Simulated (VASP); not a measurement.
Input of a VASP 6.6.1 run:

Contents of INCAR:

```
SYSTEM = TiAu
PREC = Accurate
ENCUT = 520
EDIFF = 1E-7
ISMEAR = -1
SIGMA = 0.05
LREAL = .FALSE.
LASPH = .TRUE.
NELM = 100
ALGO = Normal
ISIF = 2
LWAVE = .FALSE.
LCHARG = .FALSE.
GGA = PE
NBANDS = 18
```

Contents of KPOINTS:

```
Automatic mesh
0
G
  10 10 6
  0 0 0
```

The input POSCAR:

```
TiAu
1.0
    2.9864759274      0.0000000000      0.0000000000
   -1.4932379637      2.5863640209      0.0000000000
    0.0000000000      0.0000000000      4.5540180000
Au Ti
1 1
Direct
    0.3206380000      0.6572250000      0.5038520000
    0.0145230000      0.0134190000     -0.0060510000
```

Potentials or basis: VASP PAW PBE potentials, release 64 (Au, Ti_sv).

Command:

```sh
$ cat potpaw_PBE.64/Au/POTCAR potpaw_PBE.64/Ti_sv/POTCAR > POTCAR
$ mpirun -np 1 vasp_std > vasp.out
```

(1) Predict the largest force.

(2) What does it give for the pressure?

(3) What does it give for the band gap on the k mesh?

Answers

(1) 0.303 eV/Å.

(2) -1.1 GPa.

(3) none (metal or under the smearing width).

Time and hardware: the PBE single point behind this (2 atoms in its input) needed 3.3 min on one MPI rank of Intel Xeon Platinum 8259CL (Skylake/Cascade Lake). The host was shared, so the time is rough.
